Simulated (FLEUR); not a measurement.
# TiSi (Amm2) in FLEUR: band structure with r2SCAN

Aim: the band structure of TiSi with r2SCAN.

Program: FLEUR MaX-R8.1 (later development tree). These are calculated values, not measurements. Logs are shortened: lines on timing, memory, paths and dates and some standing lists are left out, and cuts for length are marked.

## 1. Starting point

It takes space group Amm2 (No. 38, orthorhombic). Conventional cell: a = 3.799 Å, b = 3.613 Å, c = 4.279 Å, α = 90.00°, β = 90.00°, γ = 90.00°. Around Ti (site symmetry mm2) lie 8 Si at 2.62 to 2.90 Å and 4 Ti at 2.80 Å. Si (site symmetry mm2) has 8 Ti at 2.62 to 2.90 Å and 4 Si at 2.80 Å as nearest neighbours.

The cell comes from a database or a generator and needn't be the stable form of this composition.

## 2. Band structure, r2SCAN

The input, inp.xml:

```xml
<?xml version="1.0" encoding="UTF-8" standalone="no"?>
<fleurInput fleurInputVersion="0.39">
   <comment>
      TiSi                                                                                                
   </comment>
   <calculationSetup>
      <cutoffs Kmax="4.56" Gmax="14.1" GmaxXC="14.1" numbands="0"/>
      <scfLoop itmax="80" minDistance="0.0001" maxIterBroyd="30" imix="Anderson" alpha="0.05" precondParam="0.0" spinf="2.0" sdNocoIR="T"/>
      <coreElectrons ctail="F" frcor="F" kcrel="0" coretail_lmax="0"/>
      <xcFunctional name="LibXC" relativisticCorrections="F">
         <LibXCName exchange="mgga_x_r2scan" correlation="mgga_c_r2scan"/>
         <AuxGGA exchange="117" correlation="130"/>
      </xcFunctional>
      <magnetism jspins="1"/>
      <soc l_soc="F" theta="0.0" phi="0.0" spav="F"/>
      <expertModes spex="0" secvar="F"/>
      <geometryOptimization l_f="F" forcealpha="1.0" forcemix="BFGS" epsdisp="0.00001" epsforce="0.00001"/>
      <ldaU l_linMix="F" mixParam="0.05" spinf="1.0"/>
   </calculationSetup>
   <cell>
      <bzIntegration valenceElectrons="24.0" mode="hist" fermiSmearingEnergy="0.00183747">
         <kPointListSelection listName="default-1"/>
         <!-- k-points included here -->
[... 35 lines left out ...]
            <stateOccupation state="(3p1/2)" spinUp="0.333333" spinDown="0.333333"/>
            <stateOccupation state="(3p3/2)" spinUp="0.666667" spinDown="0.666667"/>
         </electronConfig>
         <energyParameters s="3" p="3" d="3" f="4"/>
         <lo type="SCLO" l="0" n="2" eDeriv="0"/>
         <lo type="SCLO" l="1" n="2" eDeriv="0"/>
         <lo type="SCLO" l="2" n="3" eDeriv="2"/>
         <lo type="SCLO" l="3" n="4" eDeriv="2"/>
      </species>
   </atomSpecies>
   <atomGroups>
      <atomGroup species="Titanium (Ti)">
         <relPos label="                   1">.0000000000 .0448360000 .0448360000</relPos>
         <force calculate="T" relaxXYZ="TTT"/>
      </atomGroup>
      <atomGroup species="Silicon (Si)">
         <relPos label="                   2">1.000/2.000 -.4433360000 -.4433360000</relPos>
         <force calculate="T" relaxXYZ="TTT"/>
      </atomGroup>
   </atomGroups>
   <output dos="F" band="F" slice="F">
      <checks vchk="F" cdinf="F"/>
      <bandDOS minEnergy="-.5*Htr" maxEnergy="0.5*Htr" sigma="0.015" storeEVData="T"/>
      <vacuumDOS vacdos="F" integ="F" star="F" nstars="0" locx1="0.0" locy1="0.0" locx2="0.0" locy2="0.0" nstm="0" tworkf="0.0"/>
      <unfoldingBand unfoldBand="F" supercellX="1" supercellY="1" supercellZ="1"/>
      <plotting iplot="0" polar="F">
         <plot TwoD="T" vec1="  1.0  0.0  0.0" vec2="  0.0  1.0  0.0" vec3="  0.0  0.0  1.0" zero="  0.0  0.0  0.0" file="plot"/>
      </plotting>
      <chargeDensitySlicing numkpt="0" minEigenval="0.0" maxEigenval="0.0" nnne="0" pallst="F"/>
      <specialOutput eonly="F"/>
      <moessbauerParams electricFieldGradient="T" isomerShift="T" coreHyperfine="T" valenceHyperfine="T"/>
      <magneticCircularDichroism mcd="F" energyLo="-10.0" energyUp="0.0"/>
   </output>
  <!-- We include the file relax.xml here to enable relaxations (see documentation) -->
  <xi:include xmlns:xi="http://www.w3.org/2001/XInclude" href="relax.xml"> <xi:fallback/> </xi:include>
</fleurInput>
```

The input, crystal.txt:

```
TiSi
&input cartesian=F /
3.7989490000  0.0000000000  0.0000000000
0.0000000000  1.8066970000  2.1394810000
0.0000000000  -1.8066970000  2.1394810000
1.8897261246
1.0 1.0 1.0

2
22 0.0000000000  0.0448360000  0.0448360000
14 0.5000000000  0.5566640000  0.5566640000

&kpt div1=7 div2=10 div3=10 gamma=T /
```

The input, inp.xml (bands):

```
<?xml version="1.0" encoding="UTF-8" standalone="no"?>
<fleurInput fleurInputVersion="0.39">
   <comment>
      TiSi                                                                                                
   </comment>
   <calculationSetup>
      <cutoffs Kmax="4.56" Gmax="14.1" GmaxXC="14.1" numbands="0"/>
      <scfLoop itmax="80" minDistance="0.0001" maxIterBroyd="30" imix="Anderson" alpha="0.05" precondParam="0.0" spinf="2.0" sdNocoIR="T"/>
      <coreElectrons ctail="F" frcor="F" kcrel="0" coretail_lmax="0"/>
      <xcFunctional name="LibXC" relativisticCorrections="F">
         <LibXCName exchange="mgga_x_r2scan" correlation="mgga_c_r2scan"/>
         <AuxGGA exchange="117" correlation="130"/>
      </xcFunctional>
      <magnetism jspins="1"/>
      <soc l_soc="F" theta="0.0" phi="0.0" spav="F"/>
      <expertModes spex="0" secvar="F"/>
      <geometryOptimization l_f="F" forcealpha="1.0" forcemix="BFGS" epsdisp="0.00001" epsforce="0.00001"/>
      <ldaU l_linMix="F" mixParam="0.05" spinf="1.0"/>
   </calculationSetup>
   <cell>
      <bzIntegration valenceElectrons="24.0" mode="hist" fermiSmearingEnergy="0.00183747">
         <kPointListSelection listName="path-1"/>
         <!-- k-points included here -->
         <xi:include xmlns:xi="http://www.w3.org/2001/XInclude" href="kpts.xml"> </xi:include>
[... 35 lines left out ...]
            <stateOccupation state="(3p3/2)" spinUp="0.666667" spinDown="0.666667"/>
         </electronConfig>
         <energyParameters s="3" p="3" d="3" f="4"/>
         <lo type="SCLO" l="0" n="2" eDeriv="0"/>
         <lo type="SCLO" l="1" n="2" eDeriv="0"/>
         <lo type="SCLO" l="2" n="3" eDeriv="2"/>
         <lo type="SCLO" l="3" n="4" eDeriv="2"/>
      </species>
   </atomSpecies>
   <atomGroups>
      <atomGroup species="Titanium (Ti)">
         <relPos label="                   1">.0000000000 .0448360000 .0448360000</relPos>
         <force calculate="T" relaxXYZ="TTT"/>
      </atomGroup>
      <atomGroup species="Silicon (Si)">
         <relPos label="                   2">1.000/2.000 -.4433360000 -.4433360000</relPos>
         <force calculate="T" relaxXYZ="TTT"/>
      </atomGroup>
   </atomGroups>
   <output dos="F" band="T" slice="F">
      <checks vchk="F" cdinf="F"/>
      <bandDOS minEnergy="-.5*Htr" maxEnergy="0.5*Htr" sigma="0.015" storeEVData="T"/>
      <vacuumDOS vacdos="F" integ="F" star="F" nstars="0" locx1="0.0" locy1="0.0" locx2="0.0" locy2="0.0" nstm="0" tworkf="0.0"/>
      <unfoldingBand unfoldBand="F" supercellX="1" supercellY="1" supercellZ="1"/>
      <plotting iplot="0" polar="F">
         <plot TwoD="T" vec1="  1.0  0.0  0.0" vec2="  0.0  1.0  0.0" vec3="  0.0  0.0  1.0" zero="  0.0  0.0  0.0" file="plot"/>
      </plotting>
      <chargeDensitySlicing numkpt="0" minEigenval="0.0" maxEigenval="0.0" nnne="0" pallst="F"/>
      <specialOutput eonly="F"/>
      <moessbauerParams electricFieldGradient="T" isomerShift="T" coreHyperfine="T" valenceHyperfine="T"/>
      <magneticCircularDichroism mcd="F" energyLo="-10.0" energyUp="0.0"/>
   </output>
  <!-- We include the file relax.xml here to enable relaxations (see documentation) -->
  <xi:include xmlns:xi="http://www.w3.org/2001/XInclude" href="relax.xml"> <xi:fallback/> </xi:include>
</fleurInput>
```

Potentials or basis: all-electron, FLAPW.

Launch:

```bash
$ inpgen -f crystal.txt -profile fastHighL
$ # inp.xml edited to the form shown
$ fleur_MPI
$ fleur_MPI   # second run, on inp.xml (bands)
```

Log:

```text
Welcome to FLEUR        (www.flapw.de)
      MaX-Release 8.1          (www.max-centre.eu)
 func_ids         498         497         498         497
 MetaGGA potential functional detected - V_tau will be computed
 Auxiliary Potential for radial basis: exchange=         117  correlation=         130
The functional 'Re-regularized SCAN exchange by Furness et al' is an exchange functional, it belongs to the 'MGGA' family and is defined in the reference(s):
[1] J. W. Furness, A. D. Kaplan, J. Ning, J. P. Perdew, and J. Sun.,  J. Phys. Chem. Lett. 11, 8208-8215 (2020)
[2] J. W. Furness, A. D. Kaplan, J. Ning, J. P. Perdew, and J. Sun.,  J. Phys. Chem. Lett. 11, 9248-9248 (2020)
The functional 'Re-regularized SCAN correlation by Furness et al' is a correlation functional, it belongs to the 'MGGA' family and is defined in the reference(s):
[1] J. W. Furness, A. D. Kaplan, J. Ning, J. P. Perdew, and J. Sun.,  J. Phys. Chem. Lett. 11, 8208-8215 (2020)
[2] J. W. Furness, A. D. Kaplan, J. Ning, J. P. Perdew, and J. Sun.,  J. Phys. Chem. Lett. 11, 9248-9248 (2020)
 Using same functional for VXC and EXC

 ========== k-point set info ==========
 Selected k-point list: default-1
 k-point list type: mesh
 7 x 10 x 10
 Number of k points: 124

 ------------Calculation Setup---------------------------
 Number of MPI-tasks      :            1
 Number of PE/node        :            1
 Number of OMP-threads    :            1
 Most efficient MPI parallelization for:
           1           2           4          31          62         124
 Additional eigenvalue parallelization possible
 Number of basis functions:          400
 Approximate size of matrices (H+S) per k-point:         0.005 GB
 --------------------------------------------------------
The functional 'Hammer, Hansen, and Norskov' is an exchange functional, it belongs to the 'GGA' family and is defined in the reference(s):
[1] B. Hammer, L. B. Hansen, and J. K. Nørskov.,  Phys. Rev. B 59, 7413 (1999)
The functional 'Perdew, Burke & Ernzerhof' is a correlation functional, it belongs to the 'GGA' family and is defined in the reference(s):
[1] J. P. Perdew, K. Burke, and M. Ernzerhof.,  Phys. Rev. Lett. 77, 3865 (1996)
[2] J. P. Perdew, K. Burke, and M. Ernzerhof.,  Phys. Rev. Lett. 78, 1396 (1997)
 Using same functional for VXC and EXC
 Using auxiliary GGA potential for the first iteration of MetaGGA calculation.
 Reset of history
 Reset of history
 Iteration:     1   Distance:      16.57518087 me/bohr^3
The functional 'Hammer, Hansen, and Norskov' is an exchange functional, it belongs to the 'GGA' family and is defined in the reference(s):
[1] B. Hammer, L. B. Hansen, and J. K. Nørskov.,  Phys. Rev. B 59, 7413 (1999)
The functional 'Perdew, Burke & Ernzerhof' is a correlation functional, it belongs to the 'GGA' family and is defined in the reference(s):
[1] J. P. Perdew, K. Burke, and M. Ernzerhof.,  Phys. Rev. Lett. 77, 3865 (1996)
[2] J. P. Perdew, K. Burke, and M. Ernzerhof.,  Phys. Rev. Lett. 78, 1396 (1997)
 Using same functional for VXC and EXC
 Iteration:     2   Distance:      16.06607303 me/bohr^3
The functional 'Hammer, Hansen, and Norskov' is an exchange functional, it belongs to the 'GGA' family and is defined in the reference(s):
[1] B. Hammer, L. B. Hansen, and J. K. Nørskov.,  Phys. Rev. B 59, 7413 (1999)
The functional 'Perdew, Burke & Ernzerhof' is a correlation functional, it belongs to the 'GGA' family and is defined in the reference(s):
[1] J. P. Perdew, K. Burke, and M. Ernzerhof.,  Phys. Rev. Lett. 77, 3865 (1996)
[2] J. P. Perdew, K. Burke, and M. Ernzerhof.,  Phys. Rev. Lett. 78, 1396 (1997)
 Using same functional for VXC and EXC
 Iteration:     3   Distance:      15.18352191 me/bohr^3
The functional 'Hammer, Hansen, and Norskov' is an exchange functional, it belongs to the 'GGA' family and is defined in the reference(s):
[1] B. Hammer, L. B. Hansen, and J. K. Nørskov.,  Phys. Rev. B 59, 7413 (1999)
The functional 'Perdew, Burke & Ernzerhof' is a correlation functional, it belongs to the 'GGA' family and is defined in the reference(s):
[1] J. P. Perdew, K. Burke, and M. Ernzerhof.,  Phys. Rev. Lett. 77, 3865 (1996)
[2] J. P. Perdew, K. Burke, and M. Ernzerhof.,  Phys. Rev. Lett. 78, 1396 (1997)
 Using same functional for VXC and EXC
 Iteration:     4   Distance:       5.51538491 me/bohr^3
The functional 'Hammer, Hansen, and Norskov' is an exchange functional, it belongs to the 'GGA' family and is defined in the reference(s):
[1] B. Hammer, L. B. Hansen, and J. K. Nørskov.,  Phys. Rev. B 59, 7413 (1999)
The functional 'Perdew, Burke & Ernzerhof' is a correlation functional, it belongs to the 'GGA' family and is defined in the reference(s):
[1] J. P. Perdew, K. Burke, and M. Ernzerhof.,  Phys. Rev. Lett. 77, 3865 (1996)
[2] J. P. Perdew, K. Burke, and M. Ernzerhof.,  Phys. Rev. Lett. 78, 1396 (1997)
 Using same functional for VXC and EXC
 Iteration:     5   Distance:       3.35550374 me/bohr^3
The functional 'Hammer, Hansen, and Norskov' is an exchange functional, it belongs to the 'GGA' family and is defined in the reference(s):
[1] B. Hammer, L. B. Hansen, and J. K. Nørskov.,  Phys. Rev. B 59, 7413 (1999)
The functional 'Perdew, Burke & Ernzerhof' is a correlation functional, it belongs to the 'GGA' family and is defined in the reference(s):
[1] J. P. Perdew, K. Burke, and M. Ernzerhof.,  Phys. Rev. Lett. 77, 3865 (1996)
[2] J. P. Perdew, K. Burke, and M. Ernzerhof.,  Phys. Rev. Lett. 78, 1396 (1997)
 Using same functional for VXC and EXC
 Iteration:     6   Distance:       1.20935777 me/bohr^3
The functional 'Hammer, Hansen, and Norskov' is an exchange functional, it belongs to the 'GGA' family and is defined in the reference(s):
[1] B. Hammer, L. B. Hansen, and J. K. Nørskov.,  Phys. Rev. B 59, 7413 (1999)
The functional 'Perdew, Burke & Ernzerhof' is a correlation functional, it belongs to the 'GGA' family and is defined in the reference(s):
[1] J. P. Perdew, K. Burke, and M. Ernzerhof.,  Phys. Rev. Lett. 77, 3865 (1996)
[2] J. P. Perdew, K. Burke, and M. Ernzerhof.,  Phys. Rev. Lett. 78, 1396 (1997)
 Using same functional for VXC and EXC
[... 33 lines left out ...]
[2] J. P. Perdew, K. Burke, and M. Ernzerhof.,  Phys. Rev. Lett. 78, 1396 (1997)
 Using same functional for VXC and EXC
 Iteration:    12   Distance:       0.01036885 me/bohr^3
The functional 'Hammer, Hansen, and Norskov' is an exchange functional, it belongs to the 'GGA' family and is defined in the reference(s):
[1] B. Hammer, L. B. Hansen, and J. K. Nørskov.,  Phys. Rev. B 59, 7413 (1999)
The functional 'Perdew, Burke & Ernzerhof' is a correlation functional, it belongs to the 'GGA' family and is defined in the reference(s):
[1] J. P. Perdew, K. Burke, and M. Ernzerhof.,  Phys. Rev. Lett. 77, 3865 (1996)
[2] J. P. Perdew, K. Burke, and M. Ernzerhof.,  Phys. Rev. Lett. 78, 1396 (1997)
 Using same functional for VXC and EXC
 Iteration:    13   Distance:       0.00093675 me/bohr^3
The functional 'Hammer, Hansen, and Norskov' is an exchange functional, it belongs to the 'GGA' family and is defined in the reference(s):
[1] B. Hammer, L. B. Hansen, and J. K. Nørskov.,  Phys. Rev. B 59, 7413 (1999)
The functional 'Perdew, Burke & Ernzerhof' is a correlation functional, it belongs to the 'GGA' family and is defined in the reference(s):
[1] J. P. Perdew, K. Burke, and M. Ernzerhof.,  Phys. Rev. Lett. 77, 3865 (1996)
[2] J. P. Perdew, K. Burke, and M. Ernzerhof.,  Phys. Rev. Lett. 78, 1396 (1997)
 Using same functional for VXC and EXC
 Iteration:    14   Distance:       0.00062715 me/bohr^3
The functional 'Hammer, Hansen, and Norskov' is an exchange functional, it belongs to the 'GGA' family and is defined in the reference(s):
[1] B. Hammer, L. B. Hansen, and J. K. Nørskov.,  Phys. Rev. B 59, 7413 (1999)
The functional 'Perdew, Burke & Ernzerhof' is a correlation functional, it belongs to the 'GGA' family and is defined in the reference(s):
[1] J. P. Perdew, K. Burke, and M. Ernzerhof.,  Phys. Rev. Lett. 77, 3865 (1996)
[2] J. P. Perdew, K. Burke, and M. Ernzerhof.,  Phys. Rev. Lett. 78, 1396 (1997)
 Using same functional for VXC and EXC
 Iteration:    15   Distance:       0.00013765 me/bohr^3
The functional 'Hammer, Hansen, and Norskov' is an exchange functional, it belongs to the 'GGA' family and is defined in the reference(s):
[1] B. Hammer, L. B. Hansen, and J. K. Nørskov.,  Phys. Rev. B 59, 7413 (1999)
The functional 'Perdew, Burke & Ernzerhof' is a correlation functional, it belongs to the 'GGA' family and is defined in the reference(s):
[1] J. P. Perdew, K. Burke, and M. Ernzerhof.,  Phys. Rev. Lett. 77, 3865 (1996)
[2] J. P. Perdew, K. Burke, and M. Ernzerhof.,  Phys. Rev. Lett. 78, 1396 (1997)
 Using same functional for VXC and EXC
 Iteration:    16   Distance:       0.00002851 me/bohr^3

 ********************************************************************
 Run finished successfully
 Stop message:
   all done
 ********************************************************************
```

Run time: 3.1 min. Hardware: 1 thread of Arm Neoverse V2, shared host; peak memory 0.14 GiB.

Results:

* Free energy: -31133.9153 eV
* Band gap along the path: none (metal or under the smearing width)
* Valence electrons inside the program's atomic spheres: Ti 10.57; Si 10.11 (radii Ti 2.44, Si 2.15 bohr)

Levels at the corners of the path, in eV from the Fermi level:
| point | band 10 | band 11 | band 12 | band 13 | band 14 | band 15 |
| --- | --- | --- | --- | --- | --- | --- |
| Γ | -2.49 | -1.83 | -1.21 | 1.78 | 2.62 | 3.15 |
| X | -4.00 | -3.08 | -0.78 | -0.61 | 0.04 | 3.79 |
| S | -6.72 | -2.95 | -0.92 | 2.01 | 2.53 | 4.38 |
| R | -5.15 | -2.92 | -1.84 | 1.58 | 2.00 | 2.18 |
| A | -4.92 | -3.79 | -2.01 | 1.82 | 2.28 | 2.74 |
| Z | -6.90 | -0.89 | 0.65 | 0.72 | 1.97 | 3.26 |
| Γ | -2.49 | -1.83 | -1.21 | 1.78 | 2.62 | 3.15 |
| Y | -4.15 | -1.55 | -1.27 | -0.79 | -0.22 | 3.26 |
| X1 | -4.00 | -3.08 | -0.78 | -0.61 | 0.04 | 3.79 |
| A1 | -4.92 | -3.79 | -2.01 | 1.82 | 2.28 | 2.74 |
| T | -3.94 | -3.47 | -3.24 | 2.33 | 2.46 | 2.85 |
| Y | -4.15 | -1.55 | -1.27 | -0.79 | -0.22 | 3.26 |
| Z | -6.90 | -0.89 | 0.65 | 0.72 | 1.97 | 3.26 |
| T | -3.94 | -3.47 | -3.24 | 2.33 | 2.46 | 2.85 |

Core levels (eV from the Fermi level):
| atom | levels |
| --- | --- |
| 1 Ti | 1s1/2 -4863.3, 2s1/2 -531.5, 2p1/2 -442.4, 2p3/2 -436.7 |
| 2 Si | 1s1/2 -1780.6 |

Caveat: the meta-GGA is that of a development version, with a GGA for the radial functions and cores and without core tails.
